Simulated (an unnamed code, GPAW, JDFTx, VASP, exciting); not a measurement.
MgSe: 5 runs at one level of theory

```
CELL_PARAMETERS angstrom
0.00000 2.72550 2.72550
2.72550 0.00000 2.72550
2.72550 2.72550 0.00000
ATOMIC_POSITIONS crystal
Se 0.50000 0.50000 0.50000
Mg 0.00000 0.00000 0.00000
```

Alike in all runs: task single point; functional PBEsol; k mesh 8 × 8 × 8; occupations gaussian, width 0.02 eV; no spin polarisation; no spin-orbit coupling. Pressure is positive in compression and, in plane waves, holds the error of the finite cutoff.

```json
{"program and potentials": "JDFTx, PseudoDojo-SR-PBEsol-0.4.1-standard with smoothed tails", "plane-wave cutoff (eV)": "1170", "notes": "13 valence electrons an atom on average", "band gap (eV)": "1.77", "pressure (GPa)": "-0.01"}
{"program and potentials": "exciting, all-electron LAPW+lo, shipped species files, valence relativity iora*", "plane-wave cutoff (eV)": "-", "notes": "-", "band gap (eV)": "1.78", "pressure (GPa)": "-"}
{"program and potentials": "VASP, PBE PAW files Mg_pv, Se, 520 eV", "plane-wave cutoff (eV)": "520", "notes": "potentials made for PBE; 7 valence electrons an atom on average", "band gap (eV)": "1.77", "pressure (GPa)": "-0.01"}
{"program and potentials": "GPAW, PAW data sets generated for this functional", "plane-wave cutoff (eV)": "800", "notes": "8 valence electrons an atom on average", "band gap (eV)": "1.78", "pressure (GPa)": "0.00"}
{"program and potentials": "unnamed code, all-electron LAPW, scalar-relativistic", "plane-wave cutoff (eV)": "-", "notes": "-", "band gap (eV)": "1.77", "pressure (GPa)": "-0.05"}
```

The band gap spans 1.77 (VASP, PBE PAW files Mg_pv, Se, 520 eV) to 1.78 eV (GPAW, PAW data sets generated for this functional), with all-electron results at 1.77 to 1.78. The pressure spans -0.05 (unnamed code, all-electron LAPW, scalar-relativistic) to 0.00 GPa (GPAW, PAW data sets generated for this functional), with all-electron results at -0.05. Spin-orbit coupling, left out here, moves the band edges of heavy atoms. The gap is indirect and read on the mesh alone.

Differences between rows come from potentials, basis sets and numerical settings, since the functional is the same but for its coding. Runs on potential files found faulty are left out.

The five runs describe essentially the same electronic structure for rocksalt MgSe, with gaps of 1.77 to 1.78 eV and pressures close to zero, so the chosen cell lies near the PBEsol equilibrium volume. The valence-electron counts imply that the Se 3d shell is active in the JDFTx run but frozen in VASP and GPAW. The unchanged gap suggests that this shell is deep and compact enough to act as core here, and that potentials made for PBE do little harm.

The gap separates filled, mainly Se 4p states from empty states with Mg 3s and cation and anion d character. Charge transfer from electropositive Mg to Se opens it, while the d admixture, strongest near the zone boundary, probably pulls the conduction minimum away from the zone centre and makes the gap indirect. Agreement between codes establishes numerical precision, not accuracy: a semilocal functional lacks the derivative discontinuity, and the true quasiparticle gap should be clearly larger. Near-zero pressure also says nothing about whether rocksalt is favoured over the competing tetrahedral polymorphs.

Time and hardware:

- JDFTx: on 1 thread of an Arm Neoverse V2, started by `jdftx -c 1 -i MgSe.in -o MgSe.out`.
- exciting: on 1 thread of an Arm Neoverse V2, started by `OMP_NUM_THREADS=1 exciting_smp`.
- VASP: on 1 core of an Intel Xeon Platinum 8559C (Emerald Rapids), started by `mpirun -np 1 vasp_std > vasp.out`.
- GPAW: on 1 thread of an Arm Neoverse V1, started by `gpaw-setup -f PBEsol Mg Se; OMP_NUM_THREADS=1 python run.py`.
- unnamed code: 3.7 s of wall time on 1 thread of an Arm Neoverse V2, started by `dft run input.yaml --threads 1 --pin off --max-ram 3072MiB --backend cpu --events-out ev --progress --plain --runs-dir out`.

Each run was timed once on a host shared with other jobs, which can slow it. A run may also have computed things that aren't shown. The unnamed code was a development build.
